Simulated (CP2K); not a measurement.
# HfS2 (P-3m1) in CP2K: settings compared

One crystal, HfS2, is run at these levels: PBEsol, AM05, OLYP, PW91, TPSS; tasks: single point.

All numbers are computed with CP2K 2026.2; they aren't measurements. Logs are shortened: lines on timing, memory, paths and dates and some standing lists are left out, and cuts for length are marked.

### 1 Starting point

It takes space group P-3m1 (No. 164, trigonal). The conventional cell has a = 3.640 Å, b = 3.640 Å, c = 6.056 Å, α = 90.00°, β = 90.00°, γ = 120.00°. Hf (site symmetry -3m) is surrounded by 6 S at 2.54 Å. Around S (site symmetry 3m) lie 3 Hf at 2.54 Å.

The cell is a database's computed one.

### 2 Single point, PBEsol

hfs2_scf.inp reads:

```
&GLOBAL
  PROJECT hfs2_scf
  RUN_TYPE ENERGY_FORCE
  PRINT_LEVEL LOW
&END GLOBAL
&FORCE_EVAL
  METHOD QS
  STRESS_TENSOR ANALYTICAL
  &DFT
    BASIS_SET_FILE_NAME BASIS_MOLOPT_UZH
    POTENTIAL_FILE_NAME POTENTIAL_UZH
    &MGRID
      CUTOFF 675
      REL_CUTOFF 60
      NGRIDS 5
    &END MGRID
    &QS
      METHOD GPW
      EPS_DEFAULT 1.0E-9
    &END QS
    &KPOINTS
      SCHEME MONKHORST-PACK 8 8 5
      GAMMA_CENTERED T
      SYMMETRY T
      SYMMETRY_BACKEND SPGLIB
    &END KPOINTS
    &SCF
      SCF_GUESS ATOMIC
      EPS_SCF 1.0E-6
      MAX_SCF 100
      ADDED_MOS 15
      CHOLESKY OFF
      EPS_EIGVAL 1.0E-7
      &DIAGONALIZATION ON
        ALGORITHM STANDARD
      &END DIAGONALIZATION
      &MIXING ON
        METHOD BROYDEN_MIXING
        ALPHA 0.4
        BETA 1.5
        NBUFFER 8
      &END MIXING
      &SMEAR ON
        METHOD FERMI_DIRAC
        ELECTRONIC_TEMPERATURE 580.23
      &END SMEAR
    &END SCF
    &XC
      &XC_FUNCTIONAL
        &GGA_X_PBE_SOL
        &END GGA_X_PBE_SOL
        &GGA_C_PBE_SOL
        &END GGA_C_PBE_SOL
      &END XC_FUNCTIONAL
    &END XC
    &PRINT
      &KPOINTS ON
      &END KPOINTS
      &MULLIKEN ON
      &END MULLIKEN
      &MO ON
        ENERGIES T
        OCCUPATION_NUMBERS T
        &EACH
          QS_SCF 0
        &END EACH
        ADD_LAST NUMERIC
      &END MO
      &E_DENSITY_CUBE ON
        STRIDE 1
      &END E_DENSITY_CUBE
      &V_HARTREE_CUBE ON
        STRIDE 1
      &END V_HARTREE_CUBE
      &ELF_CUBE ON
        STRIDE 1
      &END ELF_CUBE
    &END PRINT
  &END DFT
  &SUBSYS
    &CELL
      A 3.6396641800 0.0000000000 0.0000000000
      B -1.8198320900 3.1520416411 0.0000000000
      C 0.0000000000 0.0000000000 6.0555624700
      PERIODIC XYZ
    &END CELL
    &COORD
      SCALED
      Hf  0.0000000000 0.0000000000 0.0000000000
      S   0.3333333333 0.6666666667 0.2360479500
      S   0.6666666667 0.3333333333 0.7639520500
    &END COORD
    &KIND Hf
      BASIS_SET TZVP-MOLOPT-PBE-GTH-q12
      POTENTIAL GTH-PBE-q12
    &END KIND
    &KIND S
      BASIS_SET TZVP-MOLOPT-PBE-GTH-q6
      POTENTIAL GTH-PBE-q6
    &END KIND
    &PRINT
      &ATOMIC_COORDINATES ON
      &END ATOMIC_COORDINATES
      &CELL ON
      &END CELL
    &END PRINT
  &END SUBSYS
  &PRINT
    &FORCES ON
    &END FORCES
    &STRESS_TENSOR ON
    &END STRESS_TENSOR
  &END PRINT
&END FORCE_EVAL
```

Potentials or basis: POTENTIAL_UZH Hf GTH-PBE-q12, S GTH-PBE-q6; TZVP-MOLOPT-PBE-GTH basis.

Run with:

```bash
OMP_NUM_THREADS=1 cp2k.psmp -i hfs2_scf.inp -o hfs2_scf.out
```

hfs2_scf.out:

```text

 CP2K| version string:                                       CP2K version 2026.2
 CP2K| Input file name                                              hfs2_scf.inp

 GLOBAL| Force Environment number                                              1
 GLOBAL| Basis set file name                                    BASIS_MOLOPT_UZH
 GLOBAL| Potential file name                                       POTENTIAL_UZH
 GLOBAL| MM Potential file name                                     MM_POTENTIAL
 GLOBAL| Coordinate file name                                      __STD_INPUT__
 GLOBAL| Method name                                                        CP2K
 GLOBAL| Project name                                                   hfs2_scf
 GLOBAL| Run type                                                   ENERGY_FORCE
 GLOBAL| FFT library                                                       FFTW3
[... 6 lines left out ...]
 GLOBAL| Total number of message passing processes                             1
 GLOBAL| Number of threads for this process                                    1
 GLOBAL| CPU model name                                                  UNKNOWN

 CELL| Volume [angstrom^3]:                                            69.471672
 CELL| Vector a [angstrom]:       3.640     0.000     0.000   |a| =     3.639664
 CELL| Vector b [angstrom]:      -1.820     3.152     0.000   |b| =     3.639664
 CELL| Vector c [angstrom]:       0.000     0.000     6.056   |c| =     6.055562
 CELL| Angle (b,c), alpha [degree]:                                    90.000000
 CELL| Angle (a,c), beta  [degree]:                                    90.000000
 CELL| Angle (a,b), gamma [degree]:                                   120.000000
 CELL| Numerically orthorhombic:                                              NO
 CELL| Periodicity                                                           XYZ

 CELL_REF| Volume [angstrom^3]:                                        69.471672
 CELL_REF| Vector a [angstrom     3.640     0.000     0.000   |a| =     3.639664
 CELL_REF| Vector b [angstrom    -1.820     3.152     0.000   |b| =     3.639664
 CELL_REF| Vector c [angstrom     0.000     0.000     6.056   |c| =     6.055562
 CELL_REF| Angle (b,c), alpha [degree]:                                90.000000
 CELL_REF| Angle (a,c), beta  [degree]:                                90.000000
 CELL_REF| Angle (a,b), gamma [degree]:                               120.000000
 CELL_REF| Numerically orthorhombic:                                          NO
 CELL_REF| Periodicity                                                       XYZ
[... 10 lines left out ...]

  Total number of            - Atomic kinds:                                   2
                             - Atoms:                                          3
                             - Shell sets:                                     3
                             - Shells:                                        25
                             - Primitive Cartesian functions:                 13
                             - Cartesian basis functions:                     77
                             - Spherical basis functions:                     69

  Maximum angular momentum of- Orbital basis functions:                        3
                             - Local part of the GTH pseudopotential:          2
                             - Non-local part of the GTH pseudopotential:      4

 MODULE QUICKSTEP: ATOMIC COORDINATES IN ANGSTROM

   Atom Kind Element         X             Y             Z       Z(eff)     Mass
      1    1 Hf   72      0.000000      0.000000      0.000000  12.0000 178.4900
      2    2 S    16     -0.000000      2.101361      1.429403   6.0000  32.0650
      3    2 S    16      1.819832      1.050681      4.626159   6.0000  32.0650

 SCF PARAMETERS         Density guess:                                    ATOMIC
                        --------------------------------------------------------
                        max_scf:                                             100
[... 7 lines left out ...]
                        --------------------------------------------------------
                        level_shift [a.u.]:                             0.000000
                        added MOs                                        15    0
                        --------------------------------------------------------
                        Mixing method:                            BROYDEN_MIXING
                                                charge density mixing in g-space
                        --------------------------------------------------------
                        Smear method:                                FERMI_DIRAC
                        Electronic temperature [K]:                        580.2
                        Electronic temperature [a.u.]:                  1.84E-03
                        Accuracy threshold:                             1.00E-10
                        --------------------------------------------------------
                        No outer SCF

 *******************************************************************************
                                    Kpoints
 *******************************************************************************
 BRILLOUIN| K-point scheme                                        Monkhorst-Pack
 BRILLOUIN| K-Point grid                                             8    8    5
 BRILLOUIN| Gamma-centered k-point mesh                                     ON
 BRILLOUIN| K-point symmetry accuracy                               0.100000E-05
 BRILLOUIN| K-Point point group symmetrization                                ON
 BRILLOUIN| Symmetry backend                                             SPGLIB
 BRILLOUIN| Symmetry reduction method                                    SPGLIB
 BRILLOUIN| Wavefunction type                                            COMPLEX
 BRILLOUIN| List of Kpoints [2 Pi/Bohr]                                       40
 BRILLOUIN| Number           Weight            X              Y              Z
 BRILLOUIN|     1           0.03750       -0.37500       -0.37500       -0.40000
 BRILLOUIN|     2           0.03750       -0.37500       -0.37500       -0.20000
 BRILLOUIN|     3           0.01875       -0.37500       -0.37500        0.00000
 BRILLOUIN|     4           0.03750       -0.37500       -0.12500       -0.40000
 BRILLOUIN|     5           0.03750       -0.37500       -0.12500       -0.20000
 BRILLOUIN|     6           0.03750       -0.37500       -0.12500        0.00000
[... 32 lines left out ...]
 BRILLOUIN|    39           0.01875        0.00000        0.50000       -0.20000
 BRILLOUIN|    40           0.00937        0.00000        0.50000        0.00000
 *******************************************************************************

 Extrapolation method: initial_guess

 Number of electrons:                                                         24
 Number of occupied orbitals:                                                 12
 Number of molecular orbitals:                                                27

 Number of orbital functions:                                                 69
 Number of independent orbital functions:                                     69

 SCF WAVEFUNCTION OPTIMIZATION

  Step     Update method      Time    Convergence         Total energy    Change
  ------------------------------------------------------------------------------
     1 NoMix/Diag. 0.40E+00    1.7     2.00081123       -69.9912370814 -7.00E+01
     2 Broy./Diag. 0.40E+00    1.7     0.04705986       -69.7517672442  2.39E-01
     3 Broy./Diag. 0.40E+00    1.7     0.09208043       -69.7971561578 -4.54E-02
     4 Broy./Diag. 0.40E+00    1.7     0.01718360       -69.8482630073 -5.11E-02
     5 Broy./Diag. 0.40E+00    1.7     0.00771708       -69.7743279120  7.39E-02
     6 Broy./Diag. 0.40E+00    1.7     0.00167865       -69.7629968199  1.13E-02
     7 Broy./Diag. 0.40E+00    1.7     0.00239021       -69.7586662763  4.33E-03
     8 Broy./Diag. 0.40E+00    1.7     0.00062408       -69.7620075391 -3.34E-03
     9 Broy./Diag. 0.40E+00    1.7     0.00018054       -69.7641229107 -2.12E-03
    10 Broy./Diag. 0.40E+00    1.7     0.00011445       -69.7653474471 -1.22E-03
    11 Broy./Diag. 0.40E+00    1.7     0.00002555       -69.7656258105 -2.78E-04
    12 Broy./Diag. 0.40E+00    1.7     0.00002729       -69.7654623709  1.63E-04
    13 Broy./Diag. 0.40E+00    1.7     0.00000195       -69.7654518755  1.05E-05
    14 Broy./Diag. 0.40E+00    1.7     0.00000140       -69.7654653178 -1.34E-05
    15 Broy./Diag. 0.40E+00    1.7     0.00000123       -69.7654731993 -7.88E-06
    16 Broy./Diag. 0.40E+00    1.7     0.00000043       -69.7654756881 -2.49E-06

  *** SCF run converged in    16 steps ***

  Electronic density on regular grids:        -23.9999999986        0.0000000014
  Core density on regular grids:               23.9999999733       -0.0000000267
  Total charge density on r-space grids:       -0.0000000253
  Total charge density g-space grids:          -0.0000000253

  Overlap energy of the core charge distribution:               0.00000000065496
  Self energy of the core charge distribution:               -120.74931126575235
  Core Hamiltonian energy:                                     25.90351936117010
  Hartree energy:                                              35.53587344719707
  Exchange-correlation energy:                                -10.45555721030885
  Electronic entropic energy:                                  -0.00000002109842
  Fermi energy:                                                 0.18856612895944

  Total energy:                                               -69.76547568813751
  Total energy (extrapolated to T->0):                        -69.76547567758830

 MO| EIGENVALUES AND OCCUPATION NUMBERS FOR K POINT 1
 MO|
 MO|  Index      Eigenvalue [a.u.]        Eigenvalue [eV]             Occupation
 MO|      1              -2.069868             -56.323985               2.000000
 MO|      2              -0.953877             -25.956317               2.000000
 MO|      3              -0.951925             -25.903200               2.000000
 MO|      4              -0.950501             -25.864451               2.000000
 MO|      5              -0.256416              -6.977429               2.000000
 MO|      6              -0.250107              -6.805766               2.000000
[... 453 lines left out ...]
 MO|     26               0.724091              19.703529               0.000000
 MO|     27               0.732565              19.934101               0.000000
 MO| Sum:                                                              24.000000
 MO| E(Fermi):            0.188566 a.u.          5.131145 eV

 [... the levels of further k-points ...]

 The electron density is written in Cube    file format to the file:

 hfs2_scf-ELECTRON_DENSITY-1_0.cube

 !-----------------------------------------------------------------------------!
                     Mulliken Population Analysis

 #  Atom  Element  Kind  Atomic population                           Net charge
       1     Hf       1         11.289620                              0.710380
       2     S        2          6.355190                             -0.355190
       3     S        2          6.355190                             -0.355190
 # Total charge                             24.000000                 -0.000000

 !-----------------------------------------------------------------------------!

               ----- ELF is computed on the real space grid -----

 ELF is written in Cube    file format to the file:

 hfs2_scf-ELF_S1-1_0.cube

 ENERGY| Total FORCE_EVAL ( QS ) energy [hartree]            -69.765474726903605

 FORCES| Atomic forces [hartree/bohr]
 FORCES|   Atom     x               y               z               |f|
 FORCES|      1 -6.44215795E-13  1.73227305E-12  4.13567136E-09   4.13567177E-09
 FORCES|      2  1.67597711E-10 -1.37231550E-07  2.11224056E-05   2.11228514E-05
 FORCES|      3 -1.67101336E-10  1.37229588E-07 -2.11265406E-05   2.11269862E-05
 FORCES| Sum    -1.47840923E-13 -2.29330215E-13  7.38743505E-13
 FORCES| Total atomic force                                       7.87522223E-13

 STRESS| Analytical stress tensor [bar]
 STRESS|                        x                   y                   z
 STRESS|      x       -2.25843100268E+04   5.88821317017E-03   1.59767760586E-02
 STRESS|      y        5.88821317017E-03  -2.25846760149E+04   4.68512240007E-01
 STRESS|      z        1.59767760586E-02   4.68512240007E-01  -6.44477744103E+03
 STRESS| 1/3 Trace                                            -1.72045878276E+04
 STRESS| Determinant                                          -3.28721882622E+12

 STRESS| Eigenvectors and eigenvalues of the analytical stress tensor [bar]
 STRESS|                        1                   2                   3
 STRESS| Eigenvalues  -2.25846761232E+04  -2.25843099321E+04  -6.44477742741E+03
 STRESS|      x          -0.016080433529      0.999870701469      0.000000989926
 STRESS|      y           0.999870701049      0.016080433494      0.000029028203
 STRESS|      z          -0.000029008531     -0.000001456584      0.999999999578
```

It took 35 s on 1 thread of Arm Neoverse V1, shared host; peak memory 0.42 GiB.

Results:

| Property | Result |
| --- | --- |
| Free energy | -1898.4151 eV |
| Pressure | -1.7 GPa |
| Band gap on the k mesh | 1.18 eV, indirect (least direct gap 1.89 eV) |
| Mulliken charges | Hf +0.71; S -0.36 e |

Levels at points of the mesh, in eV from the valence-band top:
```
           k point  band 10  band 11  band 12  band 13  band 14  band 15
(0.00, 0.00, 0.00)    -0.07    -0.05    -0.05     2.02     2.02     2.73
(0.00, 0.50, 0.00)    -2.39    -1.76    -1.25     1.30     4.12     4.13
```

Caveat: Mulliken charges move with the basis; the potentials were made for another functional, which shifts forces and pressure; spin-orbit coupling is left out, which moves the levels of the heavy elements; an odd mesh through Γ misses points on the zone boundary, where band edges often lie; this functional lacks dispersion, which binds the layers, so the pressure and a relaxed spacing across them are unreliable; the basis of atomic orbitals isn't converged, which shifts pressures, moduli and gaps.

### 3 Single point, AM05

hfs2_scf.inp: that of step 2 with these lines changed.

```diff
@@ -49,6 +49,6 @@
       &XC_FUNCTIONAL
-        &GGA_X_PBE_SOL
-        &END GGA_X_PBE_SOL
-        &GGA_C_PBE_SOL
-        &END GGA_C_PBE_SOL
+        &GGA_X_AM05
+        &END GGA_X_AM05
+        &GGA_C_AM05
+        &END GGA_C_AM05
       &END XC_FUNCTIONAL
```

Potentials or basis: POTENTIAL_UZH Hf GTH-PBE-q12, S GTH-PBE-q6; TZVP-MOLOPT-PBE-GTH basis.

Run with:

```bash
OMP_NUM_THREADS=1 cp2k.psmp -i hfs2_scf.inp -o hfs2_scf.out
```

Run time: 36 s. Hardware: 1 thread of Arm Neoverse V1, shared host; peak memory 0.41 GiB.

The run converged. Its results:

```
Free energy            : -1897.0065 eV
Pressure               : -1.3 GPa
Largest force          : 0.045 eV/Å
Band gap on the k mesh : 1.19 eV, indirect (least direct gap 1.90 eV)
Mulliken charges       : Hf +0.77; S -0.39 e
```

Forces on the atoms (eV/Å):
```
Hf   0.000  0.000  0.000
S    0.000  0.000 -0.045
S    0.000  0.000  0.045
```

Stress tensor (GPa, compression positive):
```
-1.98  0.00  0.00
 0.00 -1.98  0.00
 0.00  0.00 -0.03
```

Levels at points of the mesh, in eV from the valence-band top:
```csv
k point,band 10,band 11,band 12,band 13,band 14,band 15
"(0.00, 0.00, 0.00)",-0.07,-0.05,-0.05,2.04,2.04,2.75
"(0.00, 0.50, 0.00)",-2.39,-1.75,-1.25,1.32,4.14,4.15
```

Caveat: Mulliken charges move with the basis; the potentials were made for another functional, which shifts forces and pressure; spin-orbit coupling is left out, which moves the levels of the heavy elements; an odd mesh through Γ misses points on the zone boundary, where band edges often lie; this functional lacks dispersion, which binds the layers, so the pressure and a relaxed spacing across them are unreliable; the basis of atomic orbitals isn't converged, which shifts pressures, moduli and gaps.

### 4 Single point, OLYP

hfs2_scf.inp: that of step 3 with these lines changed.

```diff
@@ -49,6 +49,6 @@
       &XC_FUNCTIONAL
-        &GGA_X_AM05
-        &END GGA_X_AM05
-        &GGA_C_AM05
-        &END GGA_C_AM05
+        &GGA_X_OPTX
+        &END GGA_X_OPTX
+        &GGA_C_LYP
+        &END GGA_C_LYP
       &END XC_FUNCTIONAL
```

Run with:

```bash
OMP_NUM_THREADS=1 cp2k.psmp -i hfs2_scf.inp -o hfs2_scf.out
```

It took 38 s on 1 thread of Arm Neoverse V1, shared host; peak memory 0.42 GiB.

Results (log left out):

* Free energy: -1901.5728 eV
* Pressure: 1.1 GPa
* Largest force: 0.191 eV/Å
* Band gap on the k mesh: 1.40 eV, indirect (least direct gap 2.10 eV)
* Mulliken charges: Hf +1.14; S -0.57 e

Forces in eV/Å, atoms in the order of the input:
```
Hf   0.000  0.000  0.000
S    0.000  0.000 -0.191
S    0.000  0.000  0.191
```

Stress tensor (GPa, compression positive):
```
0.65 0.00 0.00
0.00 0.65 0.00
0.00 0.00 2.15
```

Levels at points of the mesh, in eV from the valence-band top:
| k point | band 8 | band 9 | band 10 | band 11 | band 12 | band 13 | band 14 | band 15 | band 16 | band 17 |
| --- | --- | --- | --- | --- | --- | --- | --- | --- | --- | --- |
| (0.00, 0.00, 0.00) | -2.73 | -2.73 | -0.07 | -0.07 | -0.06 | 2.19 | 2.19 | 2.94 | 5.67 | 5.67 |
| (0.00, 0.50, 0.00) | -2.77 | -2.40 | -2.28 | -1.64 | -1.22 | 1.51 | 4.23 | 4.29 | 6.52 | 6.72 |

Caveat: Mulliken charges move with the basis; the potentials were made for another functional, which shifts forces and pressure; spin-orbit coupling is left out, which moves the levels of the heavy elements; an odd mesh through Γ misses points on the zone boundary, where band edges often lie; this functional lacks dispersion, which binds the layers, so the pressure and a relaxed spacing across them are unreliable; the basis of atomic orbitals isn't converged, which shifts pressures, moduli and gaps.

(Part 1 of 2 ends here.)
